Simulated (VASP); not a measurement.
Here is a VASP 6.6.1 calculation.

File INCAR:

```
SYSTEM = Ta2Se
  PREC = Accurate
  ENCUT = 750
  EDIFF = 1E-8
  ISMEAR = 1
  SIGMA = 0.1
  LREAL = .False.
  LASPH = .True.
  NELM = 120
  ALGO = Normal
  ISIF = 2
  LWAVE = .False.
  LCHARG = .False.
  LDIPOL = .True.
  IDIPOL = 3
  DIPOL = 0.5 0.5 0.500
  GGA = PE
  NBANDS = 42
  LVHAR = .True.
  LVACPOTAV = .True.
```

KPOINTS

```
Automatic mesh
0
Gamma
  19 19 1
  0 0 0
```

Contents of POSCAR:

```
Ta2Se
1.0
    3.3750000000      0.0000000000      0.0000000000
    0.0000000000      3.3750000000      0.0000000000
    0.0000000000      0.0000000000     29.2068560000
Se Ta
2 4
Direct
    0.0000000000      0.5000000000      0.3766238995
    0.5000000000      0.0000000000      0.6233761005
    0.5000000000      0.0000000000      0.4176258342
    0.0000000000      0.5000000000      0.4738772568
    0.5000000000      0.0000000000      0.5261227432
    0.0000000000      0.5000000000      0.5823741658
```

Potentials or basis: VASP PAW PBE potentials, release 64 (Se, Ta_pv).

Launch:

```sh
$ cat potpaw_PBE.64/Se/POTCAR potpaw_PBE.64/Ta_pv/POTCAR > POTCAR
$ mpirun -np 1 vasp_std > vasp.out
```

Task: Predict the work function of the lower face.

Result: 3.63 eV.

Task: Predict the work function of the upper face.

Result: 3.63 eV.

Task: Predict the largest force.

Result: 0.421 eV/Å.

Forces in eV/Å, atoms in the order of the input:
```
Se   0.000  0.000 -0.421
Se   0.000  0.000  0.421
Ta   0.000  0.000  0.317
Ta   0.000  0.000  0.062
Ta   0.000  0.000 -0.062
Ta   0.000  0.000 -0.317
```

The run has no spin-orbit coupling, so splittings on Ta are missing.

A run of the PBE single point behind this (6 atoms in its input) needed 51 min (wall time) on one MPI rank of AMD EPYC 7R43 (Zen 3). The host was shared with other jobs, which can slow a run.
